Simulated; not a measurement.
**Charge transition levels of the Cr on the Sn site in SnS2, term by term**

Level of theory: DFT PBE, scalar-relativistic, plane waves, PAW. Settings: 420 eV cutoff, 3×3×3 k-mesh, Gaussian smearing of 0.01 eV, collinear spin.

Host crystal, relaxed:

```yaml
crystal:
  lattice:
    - [3.70312, 0.00000, 0.00000]
    - [-1.85156, 3.20700, 0.00000]
    - [0.00000, 0.00000, 6.82768]
  atoms:
    - { symbol: Sn, position: [0.00000, 0.00000, 0.00000] }
    - { symbol: S, position: [0.33333, 0.66667, 0.21645] }
    - { symbol: S, position: [0.66667, 0.33333, 0.78355] }
```

The Cr on the Sn site was set at (0.000, 0.000, 0.000) of the host cell, in a supercell of 18 sites (487 Å³), relaxed at fixed cell in each charge q. The host's Kohn–Sham gap is 1.53 eV and its static dielectric constant 12.3 (mean). For each charge: the supercell's free energy over the neutral one with q electrons exchanged at the valence band top, F(q) − F(0) + qE_v; the image-charge term; and the term that aligns the potential far from the defect with the host's.

| q | F(q) − F(0) + qE_v (eV) | image charge (eV) | alignment (eV) |
| --- | --- | --- | --- |
| +1 | 0.142 | 0.224 | -0.319 |
| 0 | 0.000 | 0.000 | 0.000 |
| -1 | -0.013 | 0.224 | 0.285 |

Question: Add the terms and find the levels between neighbouring charges, ε(q/q′) = [A(q′) − A(q)]/(q − q′), with and without the two corrections.

Answer: A(q): 0.046 eV for +1, 0.000 eV for 0, 0.496 eV for -1.
```
 level corrected (eV over E_v) uncorrected (eV)
(+1/0)                    -0.05             -0.14
(0/-1)                     0.50             -0.01
```

As a check, a point charge in a simple cubic cell of this volume has q²αe²/(2εL) = 0.210 q² eV (e² = 14.40 eV Å, α = 2.837, L = 7.86 Å); the shape of the real cell and the anisotropy of ε can change it somewhat. The term grows as q², so it pushes donor levels down and acceptor levels up. The program doubts the alignment for q = +1, so levels beside it are uncertain by about that term.

Question: Which of these charges is lowest with the Fermi level at the valence band top, at mid-gap and at the conduction band bottom?

Answer: The line A(q) + qE_F that lies lowest gives the charge: 0 at E_F = 0.00 eV, -1 at E_F = 0.77 eV, -1 at E_F = 1.53 eV. (+1/0) falls outside this Kohn–Sham gap, so the change of charge isn't reached within it; the real gap is usually wider and may hold a localised level, while a level that comes from a carrier in the host's bands only marks the band edge and moves with it. In charge +1, 0 the cell has partly filled levels, from a carrier spread over the host's bands, a defect level that the small cell broadens into a band, or a degenerate defect level that the symmetric start can't split, so the levels beside it are doubtful. In charge +1 the extra carrier may sit in the host's bands, sampled away from their edge; a term of -0.05 eV would put the level beside it at that edge (it also undoes corrections that don't apply to a spread carrier) and isn't included above. Charges beyond those computed could lie lower near the band edges.

Question: The neutral defect forms at 0.22 eV with atoms taken from and returned to the elements. What are the formation energies at those three Fermi levels, and what share of sites would hold the defect at 1200 K with E_F at mid-gap, if the host still stood at that temperature?

Answer: E_f = E_f(0) + A(q) + qE_F = 0.22, -0.05, -0.82 eV. With E_f this low the dilute formula fails: the defect would form in large numbers and pin the Fermi level, or these chemical potentials lie outside the host's range of stability. Both elements stand at their elemental potentials, a limit that the host or competing compounds often put out of reach. The small cell and the narrow Kohn–Sham gap leave errors of tenths of an eV or more.

Cost: 4 runs of about 53 core-minutes in all, on Intel Xeon Processor @ 2.50GHz (Skylake/Cascade Lake) (shared hosts).